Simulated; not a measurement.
# CaAs2Pd2 (I4/mmm): notebook

Aim: see how the results for CaAs2Pd2 move with the level of theory and the settings. Levels: RPBE+D3(BJ), RPBE+D4. Tasks: relaxation of cell and atoms.

All numbers are computed with an electronic-structure code; they aren't measurements. Logs are shortened: lines on timing, memory, paths and dates and some standing lists are left out, and cuts for length are marked.

## 1. Starting point

It takes space group I4/mmm (No. 139, tetragonal). Conventional cell: a = 4.310 Å, b = 4.310 Å, c = 10.227 Å, α = 90.00°, β = 90.00°, γ = 90.00°. Pd (site symmetry -4m2) is surrounded by 4 As at 2.53 Å. Around As (site symmetry 4mm) lie 1 As at 2.46 Å and 4 Pd at 2.53 Å. Ca (site symmetry 4/mmm) is surrounded by 8 As at 3.29 Å and 8 Pd at 3.34 Å.

The cell is a database's computed one.

## 2. Relaxation of cell and atoms, RPBE+D3(BJ)

File input.yaml:

```yaml
crystal:
  lattice:
    - [-2.1548951894, 2.1548951894, 5.1133625126]
    - [2.1548951894, -2.1548951894, 5.1133625126]
    - [2.1548951894, 2.1548951894, -5.1133625126]
  atoms:
    - { symbol: Pd, position: [0.25, 0.75, 0.5] }
    - { symbol: Pd, position: [0.75, 0.25, 0.5] }
    - { symbol: As, position: [0.62025268, 0.62025268, 0.0] }
    - { symbol: As, position: [0.37974732, 0.37974732, 0.0] }
    - { symbol: Ca, position: [0.0, 0.0, 0.0] }
hamiltonian:
  xc: rpbe
  pseudopotentials: { kind: paw }
  dispersion: d3bj
kpoints:
  mp_grid: { grid: [9, 9, 9] }
scf:
  occupations: { method: fermi_dirac, width: 0.05 }
output:
  forces: true
  stress: true
  write_density: true
  write_potential: true
  elf: true
  volumetric_format: npy
relax:
  f_tol: 0.01
  max_steps: 40
  cell: { stress_tol: 0.05 }
```

Potentials or basis: built-in PAW.

Started as:

```console
dft run input.yaml --threads 2 --pin off --max-ram 5632MiB --backend cpu --events-out ev --progress --plain --runs-dir out
```

Log:

```text
Warning: RAYON_NUM_THREADS=2 ignored (pool sized by the plan → 2); use --threads N
Engine: dft, x86_64-unknown-linux-gnu
Pseudopotentials: kind: paw
Pseudopotential: Pd, paw, valence charge 18, recommended cutoff 420 eV (normal), Pd.paw
Pseudopotential: As, paw, valence charge 15, recommended cutoff 420 eV (normal), As.paw
Pseudopotential: Ca, paw, valence charge 10, recommended cutoff 420 eV (normal), Ca.paw
Functional definition: RPBE
  parameter kappa = 0.804
  parameter beta = 0.06672455060314922
  exchange = rpbe_x(kappa = kappa, mu = beta*pi^2/3)
  correlation = pbe_c(beta = beta)
Crystal: 5 atoms, lattice volume = 94.977 Å³
Basis set: ecut = 420 eV, 1857 PW (Γ), exchange–correlation on 80×80×80 points (8 copies of the dense FFT grid, shifted against one another)
Bands: 46, of which v1, the nominal top of the filled ones, is band 38 counted from 1 (37 counted from 0)
Symmetry: 16 space group operations
Space group: I4/mmm (ITA 139), of the structure as read, at distance tolerance 4.6e-5 Å
k-points: 75 of 729
Non-local potential: Pd, projectors of the file, l = 0: 2, l = 1: 2, l = 2: 2, l = 3: 1
Non-local potential: As, projectors of the file, l = 0: 2, l = 1: 2, l = 2: 3, l = 3: 1
Non-local potential: Ca, projectors of the file, l = 0: 3, l = 1: 2, l = 2: 2
PAW form: soft (Blöchl's): semilocal exchange-correlation on the pseudo side does not see the compensation charge
PAW frozen core: Pd, regenerated for the run's functional, and the local potential with it (the file was generated under x = pbe(κ = 0.804, μ = 0.2195149727645171), c = pbe(β = 0.06672455060314922))
PAW frozen core: As, regenerated for the run's functional, and the local potential with it (the file was generated under x = pbe(κ = 0.804, μ = 0.2195149727645171), c = pbe(β = 0.06672455060314922))
PAW frozen core: Ca, regenerated for the run's functional, and the local potential with it (the file was generated under x = pbe(κ = 0.804, μ = 0.2195149727645171), c = pbe(β = 0.06672455060314922))
PAW one-centre angular grid: Pd, 590 points (default); XC on 64 Gauss nodes
PAW one-centre angular grid: As, 590 points (default); XC on 64 Gauss nodes
PAW one-centre angular grid: Ca, 110 points (default); XC on 64 Gauss nodes
Initial density: superposition of atomic densities (neutral atoms: chi_scale 0, normalization atom), corrected by the library's trained network
Initial wavefunctions: pseudopotential atomic-orbital guess
Functional: x = rpbe, c = pbe(β = 0.06672455060314922)
SCF iter   1: F=—  HF=-25522.211687 eV  |F-HF|=—  |Δ(HF+E_count)|=         —  Δρ=4.80e-3  dr2=2.97e-2  ethr=1.77e-3  ⟨swp⟩=6.8  Hψ=13778  notcnv=0  defer=20
preconditioner: auto → Kerker (q_TF=auto, 2.629 Å⁻¹)  [metal: Δε(μ)=0.028 eV  Ē_g=10.404 eV  σ=0.050 eV  W_gap=0.14  n_scr=32 (ndim 8)  ℏωp=23.5 eV  f_vac=0.000  D(μ)=2.36/eV (n_scr^D=14)]
SCF iter   2: F=—  HF=-25522.209375 eV  |F-HF|=—  |Δ(HF+E_count)|=   2.31e-3  Δρ=1.94e-3  dr2=4.25e-3  ethr=3.90e-5  ⟨swp⟩=1.2  Hψ=4069  notcnv=0  defer=77
SCF iter   3: F=—  HF=-25522.209187 eV  |F-HF|=—  |Δ(HF+E_count)|=   1.88e-4  Δρ=6.42e-4  dr2=4.98e-4  ethr=5.59e-6  ⟨swp⟩=2.0  Hψ=3974  notcnv=0  defer=77
SCF iter   4: F=—  HF=-25522.209187 eV  |F-HF|=—  |Δ(HF+E_count)|=   4.40e-7  Δρ=1.70e-4  dr2=4.76e-5  ethr=6.56e-7  ⟨swp⟩=2.1  Hψ=4739  notcnv=0  defer=77
SCF iter   5: F=—  HF=-25522.209187 eV  |F-HF|=—  |Δ(HF+E_count)|=   2.00e-7  Δρ=7.75e-5  dr2=1.16e-5  ethr=6.26e-8  ⟨swp⟩=2.0  Hψ=5458  notcnv=0  defer=77
SCF iter   6: F=—  HF=-25522.209185 eV  |F-HF|=—  |Δ(HF+E_count)|=   1.56e-6  Δρ=3.02e-5  dr2=2.01e-6  ethr=1.53e-8  ⟨swp⟩=2.0  Hψ=5414  notcnv=0  defer=77
SCF iter   7: F=-25522.209185 eV  HF=-25522.209185 eV  |F-HF|=3.15e-8  |Δ(HF+E_count)|=   2.29e-7  Δρ=9.05e-6  dr2=7.41e-8  ethr=1.32e-10  ⟨swp⟩=6.0  Hψ=21018  notcnv=0
SCF 1 converged in 7 iterations: F = -25522.209185 eV  dr2 = 7.41e-8
relax step   1: F+E_penalty+E_count = -25522.20918486 eV  Δ(F+E_penalty+E_count) = +0.000e0 eV  max|allowed force component| = 5.285e-2 eV/Å  Δτ_max = 0.0000 Å  P = -21.585 GPa  Ω = 94.977 Å³  (7 SCF iters, dr2 threshold 1.00e-7 eV, accepted)
Crystal: 5 atoms, lattice volume = 82.488 Å³
[... 77 lines left out ...]
preconditioner: auto → Kerker (q_TF=auto, 2.720 Å⁻¹)  [metal: Δε(μ)=0.043 eV  Ē_g=11.533 eV  σ=0.050 eV  W_gap=0.21  n_scr=32 (ndim 8)  ℏωp=26.0 eV  f_vac=0.000  D(μ)=1.59/eV (n_scr^D=10)]
SCF iter   2: F=—  HF=-25523.665949 eV  |F-HF|=—  |Δ(HF+E_count)|=   4.70e-6  Δρ=2.52e-4  dr2=1.09e-5  ethr=3.85e-8  ⟨swp⟩=2.0  Hψ=6296  notcnv=0
SCF iter   3: F=—  HF=-25523.665956 eV  |F-HF|=—  |Δ(HF+E_count)|=   7.21e-6  Δρ=6.16e-5  dr2=6.28e-7  ethr=1.44e-8  ⟨swp⟩=2.0  Hψ=4345  notcnv=0
SCF iter   4: F=—  HF=-25523.665957 eV  |F-HF|=—  |Δ(HF+E_count)|=   7.19e-7  Δρ=9.99e-6  dr2=3.35e-8  ethr=8.26e-10  ⟨swp⟩=2.1  Hψ=6237  notcnv=0
SCF iter   5: F=—  HF=-25523.665957 eV  |F-HF|=—  |Δ(HF+E_count)|=   1.75e-8  Δρ=1.56e-6  dr2=2.87e-9  ethr=4.40e-11  ⟨swp⟩=2.0  Hψ=5624  notcnv=0
SCF iter   6: F=—  HF=-25523.665957 eV  |F-HF|=—  |Δ(HF+E_count)|=  9.39e-10  Δρ=9.71e-7  dr2=1.56e-9  ethr=3.78e-12  ⟨swp⟩=2.0  Hψ=5621  notcnv=0
SCF iter   7: F=—  HF=-25523.665957 eV  |F-HF|=—  |Δ(HF+E_count)|=  2.29e-10  Δρ=2.70e-7  dr2=1.76e-10  ethr=2.05e-12  ⟨swp⟩=2.9  Hψ=5676  notcnv=0
SCF iter   8: F=-25523.665957 eV  HF=-25523.665957 eV  |F-HF|=7.28e-12  |Δ(HF+E_count)|=  2.55e-11  Δρ=7.83e-8  dr2=9.00e-12  ethr=1.00e-12  ⟨swp⟩=5.1  Hψ=13830  notcnv=0
SCF 8 converged in 8 iterations: F = -25523.665957 eV  dr2 = 9.00e-12
relax step   8: F+E_penalty+E_count = -25523.66595673 eV  Δ(F+E_penalty+E_count) = +6.012e-3 eV  max|allowed force component| = 5.761e-4 eV/Å  Δτ_max = 0.0000 Å  P = +0.012 GPa  Ω = 77.436 Å³  stress off target by 2.53e-2 GPa  SCF on the basis re-selected at this cell (its energy is not comparable with the rows above)  (8 SCF iters)
basis re-selected at this cell: Δ(F+E_penalty+E_count) = +6.012e-3 eV, ΔP = +0.016 GPa vs the last step (what re-selecting the basis moved, of the pressure what is left beyond the Pulay correction that the steps carried, after the strain that the cell walked since its last selection, with what the two solves' SCF thresholds leave and, on support functions, any second-order correction that the steps lacked; it is no measure of the basis error at this ecutwfc). This SCF's stress stands 2.53e-2 GPa from its target on what of the cell is left free (relax.cell.stress_tol is 5.00e-2 GPa) and its largest allowed force component is 5.76e-4 eV/Å (relax.f_tol is 1.00e-2 eV/Å): within both
SCF converged after 8 iterations
Free energy (F): -25523.665957 eV
Harris-Foulkes:  -25523.665957 eV  (|F-HF|=7.28e-12)
Internal energy: -25523.652269 eV  (E = F + TS)
E sigma→0 (E₀):  -25523.659113 eV
Entropy (-TS):   -0.013688 eV (-2.738 meV/atom)
Fermi energy:    17.923124 eV
--- Per-component energies (eV) ---
  E_band       = -697.198327
  E_kinetic    = 1538.498101
  E_local      = -7988.589442  (includes V_loc(G=0)·N_el)
  E_nonlocal   = -845.096150
  E_hartree    = 3813.697663
  E_xc         = -644.741216
  E_vxc        = -767.862408  (∫ρ·V_xc dr)
  E_paw        = -12064.232204  (= ΣΔE_a)
  E_vpaw       = -261.544140  (= ΣTr[D̂ρ^β])
  E_aug_tail   = 0.000389  (compensation charges beyond the density's cutoff)
  E_ewald      = -9316.631594
  E_disp       = -15.820581  (pairwise vdW)
  E_core_change = -0.737235  (= ΣΔE_core)
  E_smearing   = -0.013688  (= −TS)
  E_closure    = 0.000000  (closes the sum)
  Σ components = -25523.665957   (vs F -25523.665957, Δ=0.00e0)
--- Forces (eV/Å), atoms counted from 1 ---
  atom   1  Pd    -0.00000000    -0.00000000    -0.00000000
  atom   2  Pd     0.00000000     0.00000000     0.00000000
  atom   3  As    -0.00000000     0.00000000     0.00057607
  atom   4  As     0.00000000     0.00000000    -0.00057607
  atom   5  Ca    -0.00000000    -0.00000000     0.00000000
  max |Σ_I F_I| component: 2.34e-17 eV/Å
--- Stress (GPa, compression-positive) ---
        0.004757      -0.000000       0.000000
       -0.000000       0.004757      -0.000000
        0.000000      -0.000000       0.025343
  P = ⅓ Tr σ = 0.0116 GPa (0.116 kbar)
--- Band table (eV; the first three rows and the last of 75) ---
  k-point 0: bands = ["-67.3682", "-67.3339", "-33.2345", "-33.2345", "-33.1836", "-33.1399", "-33.0443", "-33.0443", "-22.7750", "-18.6887", "-18.5756", "-18.5756", "-18.4825", "-18.4825", "-18.4602", "-18.4569", "-18.4533", "-18.4451", "-18.4378", "-3.8252", "-3.8146", "-3.8146", "3.2145", "6.6763", "9.7433", "11.6051", "11.6051", "12.1806", "12.8312", "14.0038", "14.0038", "14.3628", "14.6530", "15.5662", "16.4607", "16.4607", "16.7614", "18.1098", "18.1098", "18.1189", "20.2916", "21.4793", "22.1074", "23.5747", "23.6817", "23.6817"]
  k-point 1: bands = ["-67.3662", "-67.3358", "-33.2375", "-33.2103", "-33.1810", "-33.1423", "-33.0698", "-33.0421", "-22.7735", "-18.6886", "-18.5759", "-18.5757", "-18.4830", "-18.4827", "-18.4602", "-18.4569", "-18.4529", "-18.4452", "-18.4377", "-3.8358", "-3.8252", "-3.8218", "3.3683", "6.6996", "9.9585", "11.3443", "11.7267", "12.3785", "12.7959", "13.7708", "14.1935", "14.2795", "14.5839", "15.3450", "15.5282", "16.2875", "17.0244", "17.2992", "17.5524", "19.6046", "20.7255", "21.8801", "22.3926", "22.7697", "23.5524", "24.2089"]
  k-point 2: bands = ["-67.3610", "-67.3409", "-33.2449", "-33.1742", "-33.1488", "-33.1486", "-33.1339", "-33.0366", "-22.7699", "-18.6883", "-18.5766", "-18.5758", "-18.4842", "-18.4832", "-18.4602", "-18.4568", "-18.4518", "-18.4455", "-18.4373", "-3.8773", "-3.8523", "-3.8135", "3.7140", "6.7611", "10.4268", "11.0094", "12.0456", "12.8246", "12.8328", "12.9519", "13.9698", "14.3026", "14.5882", "14.8597", "14.8852", "15.7797", "16.2764", "17.0979", "17.5485", "21.2636", "21.3065", "21.8845", "22.1912", "22.6109", "23.5888", "23.7862"]
  k-point 74: bands = ["-67.3671", "-67.3349", "-33.2293", "-33.2288", "-33.1824", "-33.1411", "-33.0505", "-33.0501", "-22.7736", "-18.6884", "-18.5743", "-18.5742", "-18.4843", "-18.4840", "-18.4640", "-18.4560", "-18.4494", "-18.4461", "-18.4380", "-3.8411", "-3.8312", "-3.8107", "3.8146", "5.6184", "10.3227", "11.8608", "11.8895", "12.3011", "12.6247", "13.0863", "13.2627", "14.2399", "15.3271", "15.4558", "15.7791", "16.8222", "16.8302", "19.1486", "19.5595", "20.5677", "20.8500", "21.2520", "21.2642", "21.6803", "22.5951", "22.7469"]
--- Relaxed structure (7 steps of the walk, 7 accepted, 1 SCFs on fresh bases) ---
  F+E_penalty+E_count = -25523.66595673 eV   max|allowed force component| = 5.761e-4 eV/Å   (the final SCF, on the basis selected at the relaxed cell)
  cell:  # Å, volume = 77.4356 Å³
    - [-1.9629632941049202, 1.9629632941049202, 5.024078808476061]
    - [1.9629632941049202, -1.9629632941049202, 5.024078808476061]
    - [1.9629632941049202, 1.9629632941049202, -5.024078808476061]
  atoms:
    - { symbol: Pd, position: [0.24999999999999994, 0.7500000000000001, 0.5000000000000001] }
    - { symbol: Pd, position: [0.7500000000000001, 0.24999999999999994, 0.5000000000000001] }
    - { symbol: As, position: [0.6116255937859157, 0.6116255937859157, -7.372503124412211e-34] }
    - { symbol: As, position: [0.3883744062140842, 0.3883744062140842, -6.987000779765662e-34] }
    - { symbol: Ca, position: [-3.498546367860509e-20, -3.498546367860498e-20, 9.132971624799461e-35] }
```

Wall time 34 s (2 threads of Intel Xeon 6975P-C (Granite Rapids), shared host); peak memory 0.66 GiB.

What came out:

| Quantity | Value |
| --- | --- |
| Free energy | -25523.6660 eV |
| Relaxed volume | 15.49 Å³/atom |
| Relaxed cell | a = 5.740 Å, b = 5.740 Å, c = 5.740 Å, α = 140.01°, β = 140.01°, γ = 57.85° |
| Space group after relaxing (to 0.05 Å) | I4/mmm (No. 139) |
| Energy gained by relaxing | 291.4 meV/atom |
| Ionic steps | 8 |
| Pressure after relaxing | 0.0 GPa |
| Band gap on the k mesh | none (metal or under the smearing width) |

The path:
```csv
step,energy change (eV),largest force (eV/Å),volume (Å³)
1,0.0000,0.0529,94.98
2,-1.2661,0.6534,82.49
3,-1.4047,0.3667,75.22
4,-1.4587,0.1936,77.61
5,-1.4626,0.0311,77.47
6,-1.4628,0.0117,77.42
7,-1.4628,0.0018,77.44
8,-1.4568,0.0006,77.44
```

Final structure:
```
CELL_PARAMETERS angstrom
-1.96296 1.96296 5.02408
1.96296 -1.96296 5.02408
1.96296 1.96296 -5.02408
ATOMIC_POSITIONS crystal
Pd 0.25000 0.75000 0.50000
Pd 0.75000 0.25000 0.50000
As 0.61163 0.61163 0.00000
As 0.38837 0.38837 0.00000
Ca 0.00000 0.00000 0.00000
```

Caveat: the volume moved by over 15 %; the plane-wave basis is chosen anew once the cell has moved, so the energies of steps on either side of that aren't comparable; pairwise dispersion overbinds metals, which lowers pressure and volume; the PAW data sets come from PBE, with cores solved anew for the run's functional, which leaves a small shift of forces and pressure.

(Part 1 of 2 ends here.)
